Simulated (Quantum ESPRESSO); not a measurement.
# CrSBr under changes of volume

One of the cells (23.554 Å³/atom); the others are scaled copies at fixed shape and fractional positions:

```
Br Cr S
1.0
     3.54046    0.00000    0.00000
     0.00000    4.75547    0.00000
     0.00000    0.00000    8.39404
Br Cr S
2 2 2
Direct
  0.50000 0.50000 0.33404
  0.00000 0.00000 0.66596
  0.00000 0.50000 0.12126
  0.50000 0.00000 0.87874
  0.00000 0.00000 0.07050
  0.50000 0.50000 0.92950
```

The cell is a database's computed one.

```yaml
Program: Quantum ESPRESSO 7.5
Functional: PBEsol
Potentials_or_basis: GBRV 1.5 PBEsol
Cutoff: 612 eV
Density_cutoff: 4898 eV
k_mesh: 8 × 6 × 3
Occupations: fermi-dirac, width 0.05 eV
Spin: collinear spin, ferromagnetic start
Starting_moments: "[0.0, 0.0, 3.0, 3.0, 0.0, 0.0] μB"
```

```tsv
volume (Å³/atom)	energy over the lowest point (meV/atom)	pressure (GPa)	gap on the mesh (eV)	largest force (eV/Å)
22.141	1.89	1.4	0.30	0.287
22.612	0.00	-0.2	0.28	0.103
23.083	2.54	-1.6	0.26	0.227
23.554	9.01	-2.8	0.24	0.342
24.026	18.98	-4.0	0.22	0.447
24.497	?	?	?	?
24.968	47.96	-5.8	0.19	0.661
```

Task: What does the run at 24.497 Å³/atom give?

Result: Energy over the lowest point 32.08 meV/atom; pressure -5.0 GPa; gap on the mesh 0.20 eV; largest force 0.545 eV/Å.

Worked out: A Birch-Murnaghan fit of order 3 (a polynomial in V^(-2/3)) to the other rows has its minimum at 22.57 Å³/atom with B0 = V·E''(V) = 73 GPa and B' = 4.5 at fixed shape and positions, which overstates the stiffness. It gives 32.08 meV/atom at 24.497 Å³/atom, against the run's 32.08, and -dE/dV = -4.9 GPa, against -5.0. A straight line through the other rows of the gap, of slope -0.928 eV per unit of ln V (its deformation potential), gives 0.20 eV, against the run's 0.20.

Energies are extrapolated to zero smearing.

Caveats: an odd mesh through Γ misses points on the zone boundary, where band edges often lie; only a ferromagnetic start was run, and an antiferromagnetic order may lie lower in energy. Spin-orbit coupling on Br is left out.

Cost: 7 timed runs behind this (PBEsol single point; inputs of 6 atoms) needed 4.1 to 4.9 min of wall time each (median 4.5 min), on 2 MPI ranks of Arm Neoverse V1. Launch command: `OMP_NUM_THREADS=1 mpirun -n 2 pw.x -nk 2 -in pw.in > pw.out`. The hosts were shared, so the times are rough.
